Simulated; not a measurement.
Take a crystal in which Pd has been replaced by Zr on all its sites, with the cell rescaled by a rough guess (in some cases also distorted within its space group) and nothing relaxed:

```
CELL_PARAMETERS angstrom
3.12986 0.00000 0.00000
0.00000 5.12971 0.00000
-0.29082 0.00000 5.49744
ATOMIC_POSITIONS crystal
Ti 0.04521 0.75000 0.29967
Ti 0.95479 0.25000 0.70033
Zr 0.48820 0.75000 0.81554
Zr 0.51180 0.25000 0.18446
```

Theory: DFT PBE, scalar-relativistic, plane waves, PAW.

Settings: cutoff 420 eV, Γ-centred mesh 14×8×8 on the computed 4-atom cell, Gaussian smearing of 0.10 eV; no spin polarisation.

(1) What pressure does the cell carry?

(2) Is it a metal on this mesh?

(3) What is its energy against the elements in their standard states?

Answers

(1) The pressure is -6.4 GPa (positive in compression), so the cell would contract.

(2) Yes, a band crosses the Fermi level.

(3) +0.138 eV/atom at this unrelaxed geometry, with the elements in the same functional.

Run times: 3 timed runs behind this (inputs of 2 to 4 atoms) needed 5.6 to 24 s of wall time each, on 1 to 4 threads (processor not recorded). Of these: PBE single point, 24 s on one thread. The program was a development build.
